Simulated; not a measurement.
## ZrIr: checking dH/dP = V

Computed with an electronic-structure code, DFT PBE, scalar-relativistic, plane waves, PAW. Run with 420 eV cutoff, 12×12×12 k-mesh, Gaussian smearing of 0.10 eV, no spin polarisation.

The relaxed crystal:

```yaml
crystal:
  lattice:
    - [3.30450, 0.00000, 0.00000]
    - [0.00000, 3.30450, 0.00000]
    - [0.00000, 0.00000, 3.30450]
  atoms:
    - { symbol: Zr, position: [0.50000, 0.50000, 0.50000] }
    - { symbol: Ir, position: [0.00000, 0.00000, 0.00000] }
```

Cell and atoms were relaxed at each target pressure within the start's symmetry (Pm-3m), at zero temperature; other phases can be more stable under pressure. H = E + PV with P the target; E is the free energy at the smearing used, whose derivative the pressure is, per atom and counted from zero pressure. The mesh named is that at zero pressure; some other pressures ran on another.

Spin–orbit coupling is left out, which can shift energies with elements as heavy as these.

```tsv
P (GPa)	V (Å³/atom)	E − E0 (meV)	H − H0 (meV)
0	18.042	0.0	0.0
2	17.858	1.1	224.1
5	17.593	7.0	556.0
10	17.206	25.0	1099.0
20	16.538	86.9	2151.3
40	15.510	279.6	4151.9
```

Task: Thermodynamics gives dH/dP = V along a relaxed path. Integrate V over P by the trapezoid rule and compare with the computed enthalpies.

Result: With 1 eV/Å³ = 160.22 GPa, each step adds the mean volume times ΔP / 160.22:
| P (GPa) | ∫V dP (meV) | H − H0 (meV) | difference (meV) |
| --- | --- | --- | --- |
| 2 | 224.1 | 224.1 | 0.0 |
| 5 | 556.0 | 556.0 | 0.0 |
| 10 | 1099.0 | 1099.0 | 0.0 |
| 20 | 2152.0 | 2151.3 | 0.7 |
| 40 | 4152.3 | 4151.9 | 0.4 |

V(P) curves upward, so the trapezoid rule runs high; integrating a smooth curve through the same points puts that excess at about 4.5 meV at 40 GPa, against the 0.4 meV found. What is left comes from the shape of V(P) between points this far apart, and from the mesh, the smearing and the stress tolerance.

Task: At 40 GPa, how much of the enthalpy change is stored energy and how much is the PV term?

Result: E rises by 280 meV/atom and PV is 40 × 15.510 / 160.22 = 3872 meV/atom, so PV makes 93 % of ΔH. So between rival structures at high pressure a small difference in volume can outweigh the difference in energy: 1 % of this volume is worth 38.7 meV/atom at this pressure.

Task: What bulk modulus do the lowest pressures give?

Result: From the pressures that the runs reached, -2.06 GPa (18.244 Å³) and 2.00 GPa (17.858 Å³), B = −ΔP/Δln V = 4.06 / 0.0214 = 190 GPa, a mean over that range.

Run times: 7 of the runs behind this (inputs of 2 atoms) needed 5.8 to 15 s of wall time each (median 12 s), on one thread of Arm Neoverse V2 (where recorded). Among them: PBE cell relaxation, 13 s. Launch command of the longest: `dft run input.yaml --threads 1 --pin off --max-ram 1331MiB --backend cpu --events-out ev --progress --plain --runs-dir out`. Some hosts were shared, so the times are rough. The program was a development build.
